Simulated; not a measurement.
## LaSe: the change of pressure with volume scale

Periodic Kohn-Sham DFT of a crystal at fixed atoms, scaled to volume_scale times the given cell; pressure positive in compression, energy less spherical unpolarised free atoms, largest_vzz the field gradient of largest size among the nuclei. The results are calculated, by an electronic-structure code.

The cell before it is scaled or strained (space group Fm-3m, No. 225):
```
cell vectors (Å)
   0.0000     3.0240     3.0240
   3.0240     0.0000     3.0240
   3.0240     3.0240     0.0000
atoms (fractions of the cell vectors)
La  0.00000  0.00000  0.00000
Se  0.50000  0.50000  0.50000
```

Settings of every row: method all-electron PAW; functional PBEsol; relativity scalar; k mesh 7x7x7; filling fermi-dirac; smearing width 0.02 eV; nucleus gaussian.

Atom start moment: 0 on all atoms.

Limits: no spin-orbit coupling on heavy atoms.

| row | volume scale | V (Å³/atom) | pressure (GPa) |
| --- | --- | --- | --- |
| 1 | 0.94 | 25.994 | 4.171 |
| 2 | 0.96 | 26.547 | 2.252 |
| 3 | 0.98 | 27.1 | 0.537 |
| 4 | 0.99 | 27.377 | -0.25 |
| 5 | 1 | 27.653 | -0.995 |
| 6 | 1.01 | 27.93 | -1.699 |
| 7 | 1.02 | 28.206 | -2.364 |
| 8 | 1.04 | 28.759 | ? |
| 9 | 1.06 | 29.312 | -4.678 |

Question: what pressure should row 8 give?

Worked fit of pressure. Take u = (V_r/V)^(2/3) − 1 with V_r = 27.515 Å³ an atom, which is twice the finite (Eulerian) strain; such expansions in the strain, on which the Birch-Murnaghan equation of state is built, carry the rest volume and the bulk modulus. The shown rows have u = 0.03864, 0.02416, 0.01018, 0.00336, -0.00333, -0.00993, -0.0164, -0.0413. Least squares give pressure = −0.628 + 111.131 × u + 327.64 × u² + 272 × u³ GPa; a parabola predicts inner rows, each left out in turn, worse (root mean square 0.0042 against 0.00077 GPa). The rows lie off it by 0.000, 0.000, -0.001, 0.001, -0.001, 0.000, 0.000, 0.000. The pressure vanishes at u = 0.0056, or V = 27.29 Å³ an atom, and there the bulk modulus at fixed shape and fractions is B = −V dP/dV = (2/3)(1 + u) dP/du = 77 GPa. The withheld row has u = -0.02905, so the fit gives −0.628 + 111.131 × (-0.02905) + 327.64 × (-0.02905)² + 272 × (-0.02905)³ = -3.587 GPa.

The calculation gave -3.587 GPa. The fit meets it to the printed digit.

Run times: 9 timed runs behind this (inputs of 2 atoms) took 3.7 to 18 s of wall time each (median 6.3 s), on one thread of Arm Neoverse V1 or Intel Xeon 6975P-C (Granite Rapids). Launch command: `dft run input.yaml --threads 1 --pin off --max-ram 3072MiB --backend cpu --events-out ev --progress --plain --runs-dir out`. The hosts were shared, so the times are rough. The program was a development build.
